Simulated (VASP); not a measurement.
# HfO2 (Fm-3m) in VASP: notebook

The runs below take HfO2 through single point, relaxation of cell and atoms, with PBE.

Everything below comes from runs of VASP 6.6.1. Logs are shortened: lines on timing, memory, paths and dates and some standing lists are left out, and cuts for length are marked.

## 1. The crystal as given

It takes space group Fm-3m (No. 225, cubic). Conventional cell: a = 5.098 Å, b = 5.098 Å, c = 5.098 Å, α = 90.00°, β = 90.00°, γ = 90.00°. Hf (site symmetry m-3m) has 8 O at 2.21 Å as nearest neighbours. O (site symmetry -43m) is surrounded by 4 Hf at 2.21 Å.

Measurements of this composition are mostly on another form, of space group No. 14.

## 2. Single point, PBE

Input file INCAR:

```
SYSTEM = HfO2
  PREC = Accurate
  ENCUT = 520
  EDIFF = 1E-7
  ISMEAR = 0
  SIGMA = 0.02
  LREAL = .FALSE.
  LASPH = .TRUE.
  NELM = 100
  ALGO = Normal
  ISIF = 2
  LWAVE = .FALSE.
  LCHARG = .FALSE.
  GGA = PE
  NBANDS = 18
```

Input file KPOINTS:

```
regular mesh
0
G
  8 8 8
  0 0 0
```

Input file POSCAR:

```
HfO2
1.0
    0.0000000000      2.5488057611      2.5488057611
    2.5488057611      0.0000000000      2.5488057611
    2.5488057611      2.5488057611      0.0000000000
Hf O
1 2
Direct
    0.0000000000      0.0000000000      0.0000000000
    0.2500000000      0.2500000000      0.2500000000
    0.7500000000      0.7500000000      0.7500000000
```

Potentials or basis: VASP PAW PBE potentials, release 64 (Hf_pv, O).

Started as:

```
cat potpaw_PBE.64/Hf_pv/POTCAR potpaw_PBE.64/O/POTCAR > POTCAR
mpirun -np 1 vasp_std > vasp.out
```

OUTCAR:

```text
SYSTEM = HfO2
   PREC = Accurate
   ENCUT = 520
   EDIFF = 1E-7
   ISMEAR = 0
   LREAL = .FALSE.
   LASPH = .TRUE.
   NELM = 100
   ISIF = 2
   GGA = PE

 ion  position               nearest neighbor table
   1  0.000  0.000  0.000-   3 2.21   3 2.21   3 2.21   2 2.21   3 2.21   2 2.21   2 2.21   2 2.21

   2  0.250  0.250  0.250-   1 2.21   1 2.21   1 2.21   1 2.21
   3  0.750  0.750  0.750-   1 2.21   1 2.21   1 2.21   1 2.21

  LATTYP: Found a face centered cubic cell.
 ALAT       =     5.0976115222

  Lattice vectors:

 A1 = (   0.0000000000,   2.5488057611,   2.5488057611)
 A2 = (   2.5488057611,   0.0000000000,   2.5488057611)
 A3 = (   2.5488057611,   2.5488057611,   0.0000000000)

Analysis of symmetry for initial positions (statically):
=====================================================================
 Subroutine PRICEL returns:
 Original cell was already a primitive cell.

 Routine SETGRP: Setting up the symmetry group for a
 face centered cubic supercell.

 Subroutine GETGRP returns: Found 48 space group operations
 (whereof 48 operations were pure point group operations)
 out of a pool of 48 trial point group operations.

The static configuration has the point symmetry O_h .

Analysis of symmetry for dynamics (positions and initial velocities):
=====================================================================
 Subroutine PRICEL returns:
 Original cell was already a primitive cell.

 Routine SETGRP: Setting up the symmetry group for a
 face centered cubic supercell.

 Subroutine GETGRP returns: Found 48 space group operations
 (whereof 48 operations were pure point group operations)
 out of a pool of 48 trial point group operations.

The dynamic configuration has the point symmetry O_h .

 Subroutine INISYM returns: Found 48 space group operations
 (whereof 48 operations are pure point group operations),
 and found     1 'primitive' translations

----------------------------------------------------------------------------------------

                                     Primitive cell

  volume of cell :      33.1162

  direct lattice vectors                    reciprocal lattice vectors
     0.000000000  2.548805761  2.548805761    -0.196170304  0.196170304  0.196170304
     2.548805761  0.000000000  2.548805761     0.196170304 -0.196170304  0.196170304
     2.548805761  2.548805761  0.000000000     0.196170304  0.196170304 -0.196170304

  length of vectors
     3.604555675  3.604555675  3.604555675     0.339776933  0.339776933  0.339776933

  position of ions in fractional coordinates (direct lattice)
     0.000000000  0.000000000  0.000000000
     0.250000000  0.250000000  0.250000000
     0.750000000  0.750000000  0.750000000

  ion indices of the primitive-cell ions
   primitive index   ion index
                 1           1
                 2           2
                 3           3

----------------------------------------------------------------------------------------

 KPOINTS: regular mesh

Automatic generation of k-mesh.
 Grid dimensions read from file:
 generate k-points for:    8    8    8

 Generating k-lattice:

  Cartesian coordinates                     Fractional coordinates (reciprocal lattice)
    -0.024521288  0.024521288  0.024521288     0.125000000  0.000000000  0.000000000
     0.024521288 -0.024521288  0.024521288     0.000000000  0.125000000  0.000000000
     0.024521288  0.024521288 -0.024521288     0.000000000  0.000000000  0.125000000

  Length of vectors
     0.042472117  0.042472117  0.042472117

  Shift w.r.t. Gamma in fractional coordinates (k-lattice)
     0.000000000  0.000000000  0.000000000

 Subroutine IBZKPT returns following result:
 ===========================================

 Found     29 irreducible k-points:

 Following reciprocal coordinates:
            Coordinates               Weight
  0.000000  0.000000  0.000000      1.000000
  0.125000  0.000000  0.000000      8.000000
  0.250000  0.000000  0.000000      8.000000
  0.375000  0.000000  0.000000      8.000000
  0.500000  0.000000  0.000000      4.000000
  0.125000  0.125000  0.000000      6.000000
[... 16 lines left out ...]
  0.500000  0.250000  0.125000     48.000000
 -0.375000  0.250000  0.125000     24.000000
 [... further k-points ...]
   k-points           NKPTS =     29   k-points in BZ     NKDIM =     29   number of bands    NBANDS=     18
   number of dos      NEDOS =    301   number of ions     NIONS =      3
   total plane-waves  NPLWV =  21952
   dimension x,y,z NGX =    28 NGY =   28 NGZ =   28
   dimension x,y,z NGXF=    56 NGYF=   56 NGZF=   56
   ions per type =               1   2
   NGX,Y,Z   is equivalent  to a cutoff of  12.91, 12.91, 12.91 a.u.
   NGXF,Y,Z  is equivalent  to a cutoff of  25.83, 25.83, 25.83 a.u.
 SYSTEM =  HfO2
   PREC   = accura    normal or accurate (medium, high low for compatibility)
   ISTART =      0    job   : 0-new  1-cont  2-samecut
   ICHARG =      2    charge: 1-file 2-atom 10-const
   ISPIN  =      1    spin polarized calculation?
   LNONCOLLINEAR =      F non collinear calculations
   LSORBIT =      F    spin-orbit coupling
   LASPH  =      T    aspherical Exc in radial PAW
   ENCUT  =  520.0 eV  38.22 Ry    6.18 a.u.   6.70  6.70  6.70*2*pi/ulx,y,z
   NELM   =    100;   NELMIN=  2; NELMDL= -5     # of ELM steps
   EDIFF  = 0.1E-06   stopping-criterion for ELM
   LREAL  =      F    real-space projection
   EDIFFG = 0.1E-05   stopping-criterion for IOM
   NSW    =      0    number of steps for IOM
   IBRION =     -1    ionic relax: 0-MD 1-quasi-New 2-CG
   NFREE  =      0    steps in history (QN), initial steepest desc. (CG)
   ISIF   =      2    stress and relaxation
   ISYM   =      2    0-nonsym 1-usesym 2-fastsym
   POTIM  = 0.5000    time-step for ionic-motion
   TEBEG  =    0.0;   TEEND  =   0.0 temperature during run
   PSTRESS=    0.0 pullay stress
   NELECT =      22.0000    total number of electrons
   NUPDOWN=      -1.0000    fix difference up-down
   EMIN   =  10.00;   EMAX   =-10.00  energy-range for DOS
   EFERMI =   0.00;   METHOD = LEGACY
   ISMEAR =     0;   SIGMA  =   0.02  broadening in eV -4-tet -1-fermi 0-gaus
   EFERMI_NEDOS =   21; number of points for ismear=-14 and -15
   IALGO  =     38    algorithm
   IMIX   =      4    mixing-type and parameters
     AMIX     =   0.40;   BMIX     =  1.00
     AMIX_MAG =   1.60;   BMIX_MAG =  1.00
  volume/ion in A,a.u.               =      11.04        74.49
  Fermi-wavevector in a.u.,A,eV,Ry     =   1.428463  2.699404 27.762776  2.040506
  Thomas-Fermi vector in A             =   2.548522
   LORBIT       =      0    0 simple, 1 ext, 2 COOP (PROOUT), +10 PAW based schemes
   GGA     = PE    functional components
   LHFCALC =     F    Hartree Fock is set to
   AEXX    =    0.0000 exact exchange contribution
   IVDW    =     0    specifies the selected vdW correction
   LEPSILON=     F    determine dielectric tensor
   LRPA    =     F    only Hartree local field effects (RPA)
 non-spin polarized calculation
 Gauss-broadening in eV      SIGMA  =   0.02
  energy-cutoff  :      520.00
  volume of cell :       33.12
 maximum number of plane-waves:       911
   NGX = 13   NGY = 13   NGZ = 13

 number of electron      21.9999992 magnetization

 Free energy of the ion-electron system (eV)
  ---------------------------------------------------
  ext. energy  EPLUGINS =         0.00000000
  ---------------------------------------------------
  free energy    TOTEN  =       -30.24335935 eV

  energy without entropy =      -30.24335935  energy(sigma->0) =      -30.24335935

 E-fermi :   4.2542     XC(G=0): -11.7515

 val. band max:        4.1406208014   @ k =   0.5000   0.5000   0.0000
 cond. band min:       7.8979266391   @ k =   0.5000   0.5000   0.0000
 fundamental gap:      3.7573058377
 Fermi energy:         4.2541962174

 k-point     1 :       0.0000    0.0000    0.0000
  band No.  band energies     occupation
      1     -25.6222      2.00000
      2     -25.6222      2.00000
      3     -25.6222      2.00000
      4     -14.4906      2.00000
      5     -11.5384      2.00000
      6      -1.1026      2.00000
[... 10 lines left out ...]
     17      14.3583      0.00000
     18      17.5353      0.00000

 k-point     2 :       0.1250    0.0000    0.0000
  band No.  band energies     occupation
      1     -25.6844      2.00000
      2     -25.6290      2.00000
      3     -25.6290      2.00000
      4     -14.2908      2.00000
      5     -11.7017      2.00000
      6      -0.9552      2.00000
[... 10 lines left out ...]
     17      14.1027      0.00000
     18      17.4990      0.00000

 k-point     3 :       0.2500    0.0000    0.0000
  band No.  band energies     occupation
      1     -25.8290      2.00000
      2     -25.6454      2.00000
      3     -25.6454      2.00000
      4     -13.8150      2.00000
      5     -12.0344      2.00000
      6      -0.5899      2.00000
[... 10 lines left out ...]
     17      13.6411      0.00000
     18      16.6399      0.00000

 k-point     4 :       0.3750    0.0000    0.0000
  band No.  band energies     occupation
      1     -25.9668      2.00000
      2     -25.6618      2.00000
      3     -25.6618      2.00000
      4     -13.3976      2.00000
      5     -12.2378      2.00000
      6      -0.2244      2.00000
[... 10 lines left out ...]
     17      13.5758      0.00000
     18      16.1275      0.00000

 k-point     5 :       0.5000    0.0000    0.0000
  band No.  band energies     occupation
      1     -26.0220      2.00000
      2     -25.6685      2.00000
      3     -25.6685      2.00000
      4     -13.2809      2.00000
      5     -12.2452      2.00000
      6      -0.0814      2.00000
[... 10 lines left out ...]
     17      13.3464      0.00000
     18      16.4515      0.00000

 k-point     6 :       0.1250    0.1250    0.0000
  band No.  band energies     occupation
      1     -25.6895      2.00000
      2     -25.6391      2.00000
      3     -25.6391      2.00000
      4     -14.2206      2.00000
      5     -11.7562      2.00000
      6      -0.9377      2.00000
[... 10 lines left out ...]
     17      14.0273      0.00000
     18      17.4490      0.00000

 k-point     7 :       0.2500    0.1250    0.0000
  band No.  band energies     occupation
      1     -25.7963      2.00000
      2     -25.6577      2.00000
      3     -25.6567      2.00000
      4     -13.8233      2.00000
      5     -12.0350      2.00000
      6      -0.6649      2.00000
[... 10 lines left out ...]
     17      13.7098      0.00000
     18      17.1285      0.00000

 k-point     8 :       0.3750    0.1250    0.0000
  band No.  band energies     occupation
      1     -25.9246      2.00000
      2     -25.6842      2.00000
      3     -25.6740      2.00000
      4     -13.3596      2.00000
      5     -12.2855      2.00000
      6      -0.3486      2.00000
[... 10 lines left out ...]
     17      14.0482      0.00000
     18      16.5416      0.00000
[... 229 lines left out ...]
     17      16.0919      0.00000
     18      17.5059      0.00000

 k-point    20 :      -0.3750    0.3750    0.0000
  band No.  band energies     occupation
      1     -25.9612      2.00000
      2     -25.8345      2.00000
      3     -25.7144      2.00000
      4     -12.7319      2.00000
      5     -12.4891      2.00000
      6      -1.5796      2.00000
[... 10 lines left out ...]
     17      16.6700      0.00000
     18      17.4486      0.00000

 k-point    21 :       0.5000    0.5000    0.0000
  band No.  band energies     occupation
      1     -26.0451      2.00000
      2     -25.7364      2.00000
      3     -25.7364      2.00000
      4     -12.7788      2.00000
      5     -12.4174      2.00000
      6      -2.2225      2.00000
[... 10 lines left out ...]
     17      17.1728      0.00000
     18      17.4561      0.00000

 k-point    22 :       0.3750    0.2500    0.1250
  band No.  band energies     occupation
      1     -25.8730      2.00000
      2     -25.7115      2.00000
      3     -25.6664      2.00000
      4     -13.4093      2.00000
      5     -12.2809      2.00000
      6      -0.5982      2.00000
[... 10 lines left out ...]
     17      13.8380      0.00000
     18      17.1711      0.00000

 k-point    23 :       0.5000    0.2500    0.1250
  band No.  band energies     occupation
      1     -25.9407      2.00000
      2     -25.7626      2.00000
      3     -25.6849      2.00000
      4     -13.0325      2.00000
      5     -12.4387      2.00000
      6      -0.6022      2.00000
[... 10 lines left out ...]
     17      14.7799      0.00000
     18      16.9983      0.00000

 k-point    24 :      -0.3750    0.2500    0.1250
  band No.  band energies     occupation
      1     -25.9672      2.00000
      2     -25.7829      2.00000
      3     -25.6941      2.00000
      4     -12.9426      2.00000
      5     -12.4219      2.00000
      6      -0.6062      2.00000
[... 10 lines left out ...]
     17      15.0273      0.00000
     18      16.9702      0.00000

 [... further k-points ...]
[... 5 lines left out ...]
  --------------------------------------------------------------------------------------
  -------------------------------------------------------------------------------------
  Total       -0.7512827     -0.7512827     -0.7512827      0.0000000      0.0000000     -0.0000000
  in kB      -36.3474321    -36.3474321    -36.3474321      0.0000000      0.0000000     -0.0000000
  external PRESSURE =     -36.3474321 kB  Pullay stress =       0.0000000 kB

 VOLUME and BASIS-vectors are now :
 -----------------------------------------------------------------------------
  energy-cutoff  :      520.00
  volume of cell :       33.12
      direct lattice vectors                 reciprocal lattice vectors
     0.000000000  2.548805761  2.548805761    -0.196170304  0.196170304  0.196170304
     2.548805761  0.000000000  2.548805761     0.196170304 -0.196170304  0.196170304
     2.548805761  2.548805761  0.000000000     0.196170304  0.196170304 -0.196170304

 POSITION                                       TOTAL-FORCE (eV/Angst)
 -----------------------------------------------------------------------------------
      0.00000      0.00000      0.00000        -0.000000      0.000000     -0.000000
      1.27440      1.27440      1.27440        -0.000000     -0.000000     -0.000000
      3.82321      3.82321      3.82321         0.000000      0.000000      0.000000
 -----------------------------------------------------------------------------------
    total drift:                                0.000000      0.000000      0.000000

  FREE ENERGIE OF THE ION-ELECTRON SYSTEM (eV)
  ---------------------------------------------------
  free  energy   TOTEN  =       -30.2433593500 eV

  energy  without entropy=      -30.2433593500  energy(sigma->0) =      -30.24335935
```

It took 10 s on 1 thread of Intel Xeon 6975P-C (Granite Rapids), shared host; peak memory 0.16 GiB.

What came out:

- Free energy: -30.2434 eV
- Pressure: -3.6 GPa
- Band gap on the k mesh: 3.76 eV, direct

Levels at points of the mesh, in eV from the valence-band top:
```
           k point  band 9  band 10  band 11  band 12  band 13  band 14
(0.00, 0.00, 0.00)   -0.60    -0.60    -0.60     3.84     3.84     5.71
(0.50, 0.00, 0.00)   -2.69    -1.81    -1.81     4.55     4.55     6.83
(0.50, 0.50, 0.00)   -1.50    -1.50     0.00     3.76     5.42     6.49
```

Caveat: spin-orbit coupling is left out, which moves the levels of the heavy elements.

[end of part 1 of 2]
